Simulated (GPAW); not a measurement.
# GaSb (F-43m) in GPAW: further runs, part 3 of 3

GPAW 26.7.0.

### 6 Equation of state, PBEsol+D3(BJ)

Input file run.py:

```python
from ase.calculators.mixing import SumCalculator
from ase.eos import EquationOfState
from ase.io import Trajectory, read
from ase.units import GPa
from dftd3.ase import DFTD3
from gpaw import GPAW, PW, setup_paths

setup_paths.insert(0, '.')

atoms = read('GaSb.cif')

traj = Trajectory('eos.traj', 'w')
volumes, energies = [], []
for x in [0.94, 0.96, 0.98, 1.0, 1.02, 1.04, 1.06]:
    a = atoms.copy()
    a.set_cell(atoms.cell * x**(1 / 3), scale_atoms=True)
    calc = GPAW(mode=PW(600),
                xc='PBEsol',
                kpts={'size': (6, 6, 6), 'gamma': True},
                occupations={'name': 'fermi-dirac', 'width': 0.05},
                nbands=18,
                convergence={'density': 1e-05, 'energy': 1e-05},
                maxiter=150,
                txt=f'eos-{x:.2f}.txt')
    a.calc = SumCalculator([calc, DFTD3(method='pbesol', damping='d3bj')])
    energies.append(a.get_potential_energy())
    volumes.append(a.get_volume())
    p = -a.get_stress()[:3].mean() / GPa
    calc.write(f'eos-{x:.2f}.gpw')
    traj.write(a)
    print(f'{x:.2f} {volumes[-1]:10.4f} A^3 {energies[-1]:14.6f} eV {p:9.3f} GPa', flush=True)

v0, e0, B = EquationOfState(volumes, energies, eos='birchmurnaghan').fit()
print(f'V0 = {v0:.4f} A^3, E0 = {e0:.6f} eV, B0 = {B / GPa:.2f} GPa')
```

Input file GaSb.cif:

```cif
data_GaSb
_cell_length_a 4.32607929
_cell_length_b 4.32607929
_cell_length_c 4.32607929
_cell_angle_alpha 60.00000000
_cell_angle_beta 60.00000000
_cell_angle_gamma 60.00000000
_space_group_name_H-M_alt 'P1'
_space_group_name_Hall 'P 1'
_space_group_IT_number 1
loop_
_space_group_symop_operation_xyz
'x,y,z'
loop_
_atom_site_label
_atom_site_type_symbol
_atom_site_symmetry_multiplicity
_atom_site_Wyckoff_symbol
_atom_site_fract_x
_atom_site_fract_y
_atom_site_fract_z
_atom_site_occupancy
Sb1 Sb 1 a 0.7500000000 0.7500000000 0.7500000000 1
Ga1 Ga 1 a 0.0000000000 0.0000000000 0.0000000000 1
```

Potentials or basis: PAW data sets generated in the run's folder for this functional, pw.

Command:

```
$ gpaw-setup -f PBEsol Ga Sb
$ OMP_NUM_THREADS=1 python run.py
```

The program printed:

```text
__  _  _
 | _ |_)|_||  |
 |__||  | ||/\| - 26.7.0

Input parameters:
  mode=PW(ecut=600.0),
  convergence={'density': 1e-05, 'energy': 1e-05},
  kpts=MonkhorstPack(size=(6, 6, 6), gamma=True),
  maxiter=150,
  nbands=18,
  occupations=Occupations(name='fermi-dirac', width=0.05),
  xc=XC(name='PBEsol')

Diagonalizing LCAO Hamiltonian
Converting LCAO to pw mode

                          Sb

       Ga

Atoms  # Å, Bohr magnetons
|   | symbol |        x |        y |        z |    initial magnetic moments |
|---|--------|----------|----------|----------|-----------------------------|
| 0 |     Sb | 6.401417 | 3.695860 | 2.613368 | ( 0.0000,  0.0000,  0.0000) |
| 1 |     Ga | 0.000000 | 0.000000 | 0.000000 | ( 0.0000,  0.0000,  0.0000) |

Unit cell  # Å
| periodic |        x |        y |        z |  lengths |    angles |
|----------|----------|----------|----------|----------|-----------|
|      yes | 4.267612 | 0.000000 | 0.000000 | 4.267612 | 60.000000 |
|      yes | 2.133806 | 3.695860 | 0.000000 | 4.267612 | 60.000000 |
|      yes | 2.133806 | 1.231953 | 3.484490 | 4.267612 | 60.000000 |

Number of symmetries: 24
Symmetry operations  # r_c * U_cc + t_c -> r_c
|    | kind |            matrix            |
|----|------|------------------------------|
|  0 |  E   |  1, 0, 0,  0, 1, 0,  0, 0, 1 |
|  1 |  σ   |  1, 0, 0,  0, 0, 1,  0, 1, 0 |
|  2 |  σ   |  1, 0,-1,  0, 1,-1,  0, 0,-1 |
|  3 |  C3  |  1, 0,-1,  0, 0,-1,  0, 1,-1 |
|  4 |  C3  |  1,-1, 0,  0,-1, 1,  0,-1, 0 |
|  5 |  σ   |  1,-1, 0,  0,-1, 0,  0,-1, 1 |
|  6 |  σ   |  0, 1, 0,  1, 0, 0,  0, 0, 1 |
|  7 |  C3  |  0, 1, 0,  0, 0, 1,  1, 0, 0 |
|  8 |  C2  |  0, 1,-1,  1, 0,-1,  0, 0,-1 |
|  9 |  S4  |  0, 1,-1,  0, 0,-1,  1, 0,-1 |
| 10 |  C3  |  0, 0, 1,  1, 0, 0,  0, 1, 0 |
| 11 |  σ   |  0, 0, 1,  0, 1, 0,  1, 0, 0 |
| 12 |  S4  |  0, 0,-1,  1, 0,-1,  0, 1,-1 |
| 13 |  C3  |  0, 0,-1,  0, 1,-1,  1, 0,-1 |
| 14 |  S4  |  0,-1, 1,  1,-1, 0,  0,-1, 0 |
| 15 |  C2  |  0,-1, 1,  0,-1, 0,  1,-1, 0 |
| 16 |  C3  |  0,-1, 0,  1,-1, 0,  0,-1, 1 |
| 17 |  S4  |  0,-1, 0,  0,-1, 1,  1,-1, 0 |
| 18 |  S4  | -1, 1, 0, -1, 0, 1, -1, 0, 0 |
| 19 |  C3  | -1, 1, 0, -1, 0, 0, -1, 0, 1 |
| 20 |  C3  | -1, 0, 1, -1, 1, 0, -1, 0, 0 |
| 21 |  S4  | -1, 0, 1, -1, 0, 0, -1, 1, 0 |
| 22 |  σ   | -1, 0, 0, -1, 1, 0, -1, 0, 1 |
| 23 |  C2  | -1, 0, 0, -1, 0, 1, -1, 1, 0 |

BZ-sampling:
  Number of BZ points: 216
  Number of IBZ points: 16

  Monkhorst-Pack size: [6, 6, 6]
  Monkhorst-Pack shift: [0.08333333333333333, 0.08333333333333333, 0.08333333333333333]

K-points  # in reciprocal-cell coordinates
|     |                                coordinates |     weight |
|-----|--------------------------------------------|------------|
|   0 | (  0.00000000,   0.00000000,   0.00000000) | 0.00462963 |
|   1 | (  0.16666667,   0.16666667,   0.00000000) | 0.02777778 |
|   2 | (  0.16666667,   0.16666667,   0.16666667) | 0.03703704 |
|   3 | (  0.33333333,   0.16666667,   0.16666667) | 0.05555556 |
|   4 | (  0.33333333,   0.33333333,  -0.33333333) | 0.05555556 |
|   5 | (  0.33333333,   0.33333333,   0.00000000) | 0.02777778 |
|   6 | (  0.33333333,   0.33333333,   0.16666667) | 0.11111111 |
|   7 | (  0.33333333,   0.33333333,   0.33333333) | 0.03703704 |
|   8 | (  0.50000000,   0.33333333,  -0.33333333) | 0.11111111 |
|   9 | (  0.50000000,   0.33333333,  -0.16666667) | 0.05555556 |
| ... |                                            |            |
|  15 | (  0.50000000,   0.50000000,   0.50000000) | 0.01851852 |

Plane wave coefficients: 1853
Cutoff: 600.0 eV

Spin-components: 1 (collinear spins)
Bands:           18
Projectors:      11
Spin-degeneracy: 2
Datatype:        complex128

Parallelization:
  kpt:    1
  domain: 1
  band:   1

Density:
  Valence electrons: 18.0
  Components: 1
  Grid points: [25 25 25]
  Charge: 0.0  # |e|

Potential:
  Grid points: [25 25 25]

species:
  Sb:
    name:    Antimony
    Z:       51.0
    valence: 15
    core:    36
    charge:  0.0  # [|e|]
    compensation charges:
      type: gauss
      rc: 0.36  # [Å]
      lmax: 2
    cutoffs:
      filter: 2.23  # [Å]
      core: 2.23  # [Å]
    projectors
    | kind |    occ | energy [eV] | rcut [Å] |
    |------|--------|-------------|----------|
    |   5s |  2.000 |     -12.861 |    1.154 |
    |   5p |  3.000 |      -4.846 |    1.233 |
    |   4d | 10.000 |     -33.456 |    1.196 |
    |    s |        |      14.351 |    1.154 |
    |    p |        |      22.365 |    1.233 |
    |    d |        |      -6.245 |    1.196 |

    Using partial waves for Sb as LCAO basis

  Ga:
    name:    Gallium
    Z:       31.0
    valence: 3
    core:    28
    charge:  0.0  # [|e|]
    compensation charges:
      type: gauss
      rc: 0.37  # [Å]
      lmax: 2
    cutoffs:
      filter: 2.06  # [Å]
      core: 4.17  # [Å]
    projectors
    | kind |    occ | energy [eV] | rcut [Å] |
    |------|--------|-------------|----------|
    |   4s |  2.000 |      -8.959 |    1.164 |
    |   4p |  1.000 |      -2.572 |    1.164 |
    |    s |        |      18.252 |    1.164 |
    |    p |        |      24.640 |    1.164 |
    |    d |        |       0.000 |    1.164 |

    Using partial waves for Ga as LCAO basis

Reference energy: -229049.218856  # eV

eigensolver:
  PPCG
  Converge bands: occupied
  niter=2

density mixing:
  MSR1-Mixer
  Pratt-step length: 0.05
  Maximum mixing coefficient: 0.75
  Old densities: 10
  SVD Regularization: 0.005
  Good broyden scale: 1.0
  Trust region scale: 1.0
  Backstep threshold: 4.0
  History deletion threshold: 6.0
  Fourier metric: weight=20.0, sigma=0.015

occupation numbers:
  Fermi-Dirac:
    width: 0.0500  # eV

poisson solver:
  ecut: 4800.0  # eV

xc functional:
  name: PBEsol with 2 nearest neighbor stencil

convergence criteria:
- Maximum integral of absolute [dens]ity change: 1e-05 electrons / valence electron
- Maximum [total energy] change in last 3 cyles: 1e-05 eV / valence electron
- Maximum integral of absolute [eigenst]ate change: 4e-08 eV^2 / valence electron
maximum number of iterations: 150

SCF iterations
|iter     | |      energy | eigst |  dens |
|---------|-|-------------|-------|-------|
|iter:   1| |   -8.441241 | +0.23 |       |
|iter:   2| |   -8.441634 | -1.99 | -1.28 |
|iter:   3| |   -8.401234 | -2.50 | -1.31 |
|iter:   4| |   -8.401189 | -3.23 | -1.87 |
|iter:   5| |   -8.401528 | -4.30 | -2.63 |
|iter:   6| |   -8.401611 | -5.13 | -3.06 |
|iter:   7| |   -8.401612c| -6.66 | -4.12 |
|iter:   8| |   -8.401612c| -7.61c| -4.62 |
|iter:   9| |   -8.401612c| -8.46c| -5.30c|

Converged in 9 steps
Energy contributions relative to reference atoms: (reference = -229049.218856)

Energy contributions:
  Kinetic:          14.526188
  Coulomb:         -12.518383
  Zero:              0.175200
  External:          0.000000
  Xc:              -10.584472
  Entropy:          -0.000289
  Spinorbit:         0.000000
  ----------------------------
  Free energy:      -8.401756
  Extrapolated:     -8.401612

dipole moment: (-15.219102, -8.786752, -6.213172)  # |e|*Ang

Fermi level: 5.358
Eigenvalues  # (at kpt = [0.000, 0.000, 0.000])
| band index |      eig [eV] | occ [0-2] |
|------------|---------------|-----------|
|          0 |       -23.575 |     2.000 |
|          1 |       -23.575 |     2.000 |
|          2 |       -23.575 |     2.000 |
|          3 |       -23.555 |     2.000 |
|          4 |       -23.555 |     2.000 |
|          5 |        -6.590 |     2.000 |
[... 10 lines left out ...]
|         16 |        14.649 |     0.000 |
|         17 |        14.649 |     0.000 |

Gap: 0.334 eV
Transition (v -> c):
  (s=0, k=0, n=8, [0.00, 0.00, 0.00]) -> (s=0, k=0, n=9, [0.00, 0.00, 0.00])
No difference between direct/indirect transitions

Stress tensor  # eV/Ang^3
|         x |         y |         z |
|-----------|-----------|-----------|
| -0.013581 |  0.000000 |  0.000000 |
|  0.000000 | -0.013581 |  0.000000 |
| -0.000000 |  0.000000 | -0.013581 |

# Writing to eos-0.96.gpw (mode='')
```

What came out:

- Equilibrium volume: 27.61 Å³/atom
- Bulk modulus: 56 GPa
- Pressure derivative of the bulk modulus: 4.6 (rough: it moves with the points fitted)

Energy against volume, from the lowest point:
| volume (Å³/atom) | energy (meV/atom) |
| --- | --- |
| 26.907 | 3.25 |
| 27.480 | 0.00 |
| 28.052 | 1.12 |
| 28.625 | 6.00 |
| 29.197 | 14.13 |
| 29.770 | 25.28 |
| 30.342 | 39.21 |

The run has no spin-orbit coupling, so splittings on Sb are missing.

### 7 The runs side by side

| task | level | potentials or basis | eigensolver | band path | band points | V0 of scaled cells (Å³/atom) | B0 (GPa) |
| --- | --- | --- | --- | --- | --- | --- | --- |
| equation of state | BLYP+D3(BJ) | PAW data sets generated in the run's folder for this functional, pw | davidson | - | - | 28.79 | 49 |
| equation of state | RPBE | the program's PAW data sets (release 1.2.1) made for this functional, pw | - | - | - | - | - |
| band structure | PBE | PAW data sets generated in the run's folder for this functional, pw | - | GXWKGLUWLK,UX | 80 | - | - |
| equation of state | PBEsol+D3(BJ) | PAW data sets generated in the run's folder for this functional, pw | - | - | - | 27.61 | 56 |

Alike in all rows: no spin polarisation; cell as given; k mesh 6 × 6 × 6; cutoff (eV) 600; smearing fermi-dirac 0.05 eV.

Caveats: the minimum lies near or beyond the end of the volumes run (some runs); spin-orbit coupling is left out, which moves the levels of the heavy elements (some runs).

Total energies depend on the potentials used, so only differences within one code and one set of settings carry meaning.

### 8 Comparison with measurements

Step 4. Against the measured gap of GaSb, 0.811 eV (direct; 4.2 K; a printed reference work, data compilation), the calculated 0.09 eV is off by -0.72 eV. Spin-orbit coupling on Ga, Sb is left out. The value is that of PBE, without temperature or zero-point motion. Semilocal functionals fall short of measured gaps as a rule.
